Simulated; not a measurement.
Input and command of a calculation (plane waves; scalar-relativistic PAW potentials unless the input names others):

```yaml
crystal:
  lattice:
    - [3.1174080301, 1.7998363654, 2.6515661644]
    - [-3.1174080301, 1.7998363654, 2.6515661644]
    - [0.0, -3.5996727307, 2.6515661644]
  atoms:
    - { symbol: K, position: [0.5020411665, 0.5020411665, 0.5020411665] }
    - { symbol: I, position: [0.0063998601, 0.0063998601, 0.0063998601] }
    - { symbol: O, position: [0.6012723691, 0.0444610475, 0.0490555568] }
    - { symbol: O, position: [0.0444610475, 0.0490555568, 0.6012723691] }
    - { symbol: O, position: [0.0490555568, 0.6012723691, 0.0444610475] }
basis:
  ecutwfc: 500
kpoints:
  mp_grid: { grid: [6, 6, 6] }
hamiltonian:
  xc: r2scan
scf:
  occupations: { method: gaussian, width: 0.02 }
  max_iter: 80
output:
  forces: true
  eigenvalues: true
  stress: true
relax:
  adjacent_minimum: "off"
  f_tol: 0.005
  max_steps: 80
  cell: { stress_tol: 0.05 }
magnetization:
  spin_polarized: many
```

```bash
dft run input.yaml --threads 1 --pin off --max-ram 2560MiB --backend cpu --events-out ev --progress --plain --runs-dir out
```

Q: What will the program do with this input?

A: The program refuses it, because of a value of the wrong type (magnetization.spin_polarized: not typed → "many"). Without that key it is accepted.

Abridged log:
```
Error: YAML parse error: error: line 31 column 19: invalid boolean (strict mode expects true/false)
  --> <input>:31:19
   |
29 |   cell: { stress_tol: 0.05 }
30 | magnetization:
31 |   spin_polarized: many
   |                   ^ invalid boolean (strict mode expects true/false)
```